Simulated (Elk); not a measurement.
Runs of Elk 11.2.3 (patched build) on KCl (Sylvite). Symmetry: Fm-3m, No. 225, cubic system. Conventional cell: a = 6.293 Å, b = 6.293 Å, c = 6.293 Å, α = 90.00°, β = 90.00°, γ = 90.00°. K (site symmetry m-3m) is surrounded by 6 Cl at 3.15 Å. Around Cl (site symmetry m-3m) lie 6 K at 3.15 Å. 

| task | level | potentials or basis | muffin-tin radii | gmaxvr | lmaxapw | nxlo | lorbcnd | rgkmax | gap on the mesh (eV) |
| --- | --- | --- | --- | --- | --- | --- | --- | --- | --- |
| single point | PBEsol | APW+lo converged | Cl 2.2, K 2.4 bohr | 20 | 10 | 2 | yes | 10 | 5.03 |
| single point | PBE | APW+lo converged | K 2.4, Cl 2.2 bohr | 20 | 10 | 2 | yes | 10 | 5.19 |
| band structure | r2SCAN | APW+lo | Cl 2.2, K 2.4 bohr | 14 | 9 | - | - | 8 | 4.86 |
| single point | PBE | APW+lo | K 2.4, Cl 2.2 bohr | 14 | 9 | - | - | 8 | (a) |

Alike in all rows: no spin polarisation; cell as given; k mesh 7 × 7 × 7; smearing fermi-dirac 0.05 eV.

Question: Fill in the values left out.

Answer: (a) 5.21.

Caveats: an odd mesh through Γ misses points on the zone boundary, where band edges often lie (some runs); this program builds an approximate local potential for meta-GGAs, so gaps lie well below those of generalised Kohn-Sham codes, and volumes and moduli can be off by 1 to 2 % and 10 % (some runs).

Not every run made on this cell is shown here.

Wall times with 2 atoms in the input: PBE single point (2 runs), 5.3 to 35 s each on 4 threads of Arm Neoverse V2; r2SCAN band structure, 22 s on 4 threads of Arm Neoverse V2; PBEsol single point, 36 s on 4 threads of AMD EPYC 7R43 (Zen 3). Launch command: `OMP_NUM_THREADS=4 elk`. The times give a sense of scale, and aren't a controlled comparison. The hosts were shared with other jobs, which can slow a run.
